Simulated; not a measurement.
## FeO2 under changes of volume

One of the cells (12.715 Å³/atom); the others are scaled copies at fixed shape and fractional positions:

```
Fe O
1.0
     1.49585    0.86363    4.92114
    -1.49585    0.86363    4.92114
     0.00000   -1.72726    4.92114
Fe O
1 2
Direct
  0.50000 0.50000 0.50000
  0.23208 0.23208 0.23208
  0.76792 0.76792 0.76792
```

The cell comes from a database or a generator and needn't be the stable form of this composition.

```yaml
Program: an electronic-structure code
Functional: LDA
Potentials_or_basis: built-in PAW
Cutoff: "420 eV (not typed: the program's choice for these potentials)"
k_mesh: 10 × 10 × 10
Occupations: fermi-dirac, width 0.05 eV
Spin: collinear spin, ferromagnetic start
Starting_moments: "[3.0, 0.0, 0.0] μB"
```

| volume (Å³/atom) | energy over the lowest point (meV/atom) | pressure (GPa) | largest force (eV/Å) |
| --- | --- | --- | --- |
| 11.952 | 0.00 | -23.9 | 1.465 |
| 12.206 | 39.84 | -26.1 | 1.668 |
| 12.461 | 82.86 | -27.9 | 1.851 |
| 12.715 | 128.68 | -29.5 | 2.018 |
| 12.969 | 176.75 | -30.9 | 2.168 |
| 13.224 | 226.88 | -32.0 | 2.304 |
| 13.478 | ? | ? | ? |

Task: What does the run at 13.478 Å³/atom give?

Result: Energy over the lowest point 278.65 meV/atom; pressure -33.0 GPa; largest force 2.427 eV/Å.

Worked out: A Birch-Murnaghan fit of order 3 (a polynomial in V^(-2/3)) to the other rows has no minimum within the range. It gives 278.48 meV/atom at 13.478 Å³/atom, against the run's 278.65, and -dE/dV = -33.0 GPa, against -33.0.

Energies are extrapolated to zero smearing.

Caveats: a cell with one magnetic atom can't hold antiferromagnetic order, which such compounds often take; the PAW data sets come from PBE, with cores solved anew for the run's functional, which leaves a small shift of forces and pressure; forces of over 1 eV/Å show positions far from the minimum, so gaps and moduli don't describe the material at rest.

Run times: 7 timed runs behind this (LDA single point; inputs of 3 atoms) took 12 to 14 s of wall time each (median 13 s), on one thread of Intel Xeon at 2.3 GHz. Launch command: `dft run input.yaml --threads 1 --pin off --max-ram 3584MiB --backend cpu --events-out ev --progress --plain --runs-dir out`. The hosts were shared, and the program was a development build.
